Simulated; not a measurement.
# K2Se: properties at the relaxed cell

One table from this session's results is given with a row withheld; the runs are named, their logs left out.

Computed with an electronic-structure code (DFT PBE, scalar-relativistic, plane waves, PAW, unless a step's input says otherwise).

1 further run of the same task is left out (set aside as unsound or not needed).

### Starting point

The structure is cubic, space group Fm-3m (No. 225). Conventional cell: a = 7.745 Å, b = 7.745 Å, c = 7.745 Å, α = 90.00°, β = 90.00°, γ = 90.00°. K (site symmetry -43m) has 4 Se at 3.35 Å as nearest neighbours. Around Se (site symmetry m-3m) lie 8 K at 3.35 Å.

As a file:

```xyz
3
Lattice="0.0000 3.8725 3.8725 3.8725 0.0000 3.8725 3.8725 3.8725 0.0000" Properties=species:S:1:pos:R:3 pbc="T T T"
K     1.9362    1.9362    1.9362
K     5.8087    5.8087    5.8087
Se    0.0000    0.0000    0.0000
```

This cell was relaxed beforehand with the same method: volume 38.71 Å³/atom, gap on the mesh 2.09 eV.

The first run:

File input.yaml:

```yaml
crystal:
  lattice:
    - [0.0, 3.8724769918, 3.8724769918]
    - [3.8724769918, 0.0, 3.8724769918]
    - [3.8724769918, 3.8724769918, 0.0]
  atoms:
    - { symbol: K, position: [0.25, 0.25, 0.25] }
    - { symbol: K, position: [0.75, 0.75, 0.75] }
    - { symbol: Se, position: [0.0, 0.0, 0.0] }
basis:
  ecutwfc: 420
kpoints:
  mp_grid: { grid: [6, 6, 6] }
  band_path:
    path:
      - [[0.0, 0.0, 0.0], [0.5, 0.0, 0.5], [0.625, 0.25, 0.625]]
      - [[0.375, 0.375, 0.75], [0.0, 0.0, 0.0], [0.5, 0.5, 0.5], [0.5, 0.25, 0.75], [0.5, 0.0, 0.5]]
    npoints: 14
hamiltonian:
  xc: pbe
scf:
  occupations: { method: gaussian, width: 0.02 }
  n_extra_bands: 7
output:
  forces: true
  stress: true
  eigenvalues: true
  populations: true
  dos: { projected: true, de: 0.02, nscf_kmesh: { grid: [9, 9, 9] } }
  bader: true
  write_density: true
  write_potential: true
  elf: true
  volumetric_format: npy
```

The run is started by

```
$ dft run input.yaml --threads 1 --pin off --max-ram 2560MiB --backend cpu --events-out ev --progress --plain --runs-dir out
```

Among the steps run: Bands, states and charges; Seeking the band edges over the whole zone; Levels beside the edges; Back to the database's cell; The cell scaled to 0.97 of its volume; Volume × 1.03; The cell scaled to 0.94 of its volume; The cell scaled to 1.06 of its volume; Volume × 0.91; Volume × 1.10; The cell scaled to 0.88 of its volume.

One table of the session follows, with a row left open; its other results are not shown here.

It belongs to the step «Fit of the equation of state». 

| volume (Å³/atom) | energy above the lowest point (meV/atom) | pressure (GPa) | gap on the mesh (eV) |
| --- | --- | --- | --- |
| 34.069 | 35.0 | 2.70 | 2.38 |
| 35.230 | 18.6 | 1.85 | 2.30 |
| 36.392 | 7.9 | 1.14 | 2.23 |
| 37.553 | 1.9 | 0.53 | 2.16 |
| 38.715 | 0.0 | 0.01 | 2.09 |
| 39.876 | 1.6 | -0.43 | 2.03 |
| 41.038 | ? | ? | ? |
| 42.586 | 16.0 | -1.22 | 1.88 |

Q: Estimate the row for volume (Å³/atom) = 41.038 from the others.

Worked estimate for «energy above the lowest point (meV/atom)». A straight line through the neighbours (39.876, 1.6) and (42.586, 16.0) gives 1.6 + (16.0 − 1.6) × (41.038 − 39.876) / (42.586 − 39.876) = 7.8; a parabola fitted to 3 rows on both sides gives 5.9.

**Answer.** energy above the lowest point (meV/atom): 6.1; pressure (GPa): -0.81; gap on the mesh (eV): 1.97. In «energy above the lowest point (meV/atom)» the line misses by +1.7 and the parabola by -0.2.

Run times: 13 of the runs behind this (inputs of 3 atoms) took 2.3 to 39 s of wall time each (median 2.7 s), on one thread of Arm Neoverse V1. Of these: PBE single point (9 runs), 2.3 to 23 s each; PBE cell relaxation, 12 s. The times give a sense of scale, and aren't a controlled comparison. The hosts were shared, so the times are rough. The program was a development build.
